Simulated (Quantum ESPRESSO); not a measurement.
# GaAs: zone-centre phonons under several settings

```
CELL_PARAMETERS angstrom
3.99359 0.00000 0.00000
-1.99680 3.45855 0.00000
0.00000 0.00000 6.58611
ATOMIC_POSITIONS crystal
As 0.66667 0.33333 0.87402
As 0.33333 0.66667 0.37402
Ga 0.66667 0.33333 0.49998
Ga 0.33333 0.66667 0.99998
```

Measurements of this composition are mostly on another form, of space group No. 216.

All runs used Quantum ESPRESSO 7.5; potentials PseudoDojo 0.4.1 SR PBE standard; k mesh 4 × 4 × 2, shifted; relaxed cell; no spin polarisation; cutoff 1143 eV; occupations smeared at first, fixed for the response.

```tsv
level	lowest optical mode without the field (cm⁻¹)
AM05	54
vdW-DF-cx	?
```

Task: What stands in the row left open?

Result: Lowest optical mode without the field 51 cm⁻¹.

Caveats: all runs use coarse meshes.

For the row left open. Caveat: the k mesh is coarse (spacing up to 0.48 Å⁻¹), so the values aren't converged.

Wall time of the runs: AM05 phonon run, 23 min on one thread of Arm Neoverse V1; vdW-DF-cx phonon run, 24 min on one thread of Intel Xeon Platinum 8375C (Ice Lake). Each time covers all that its run computed. The hosts were shared, so the times are rough.
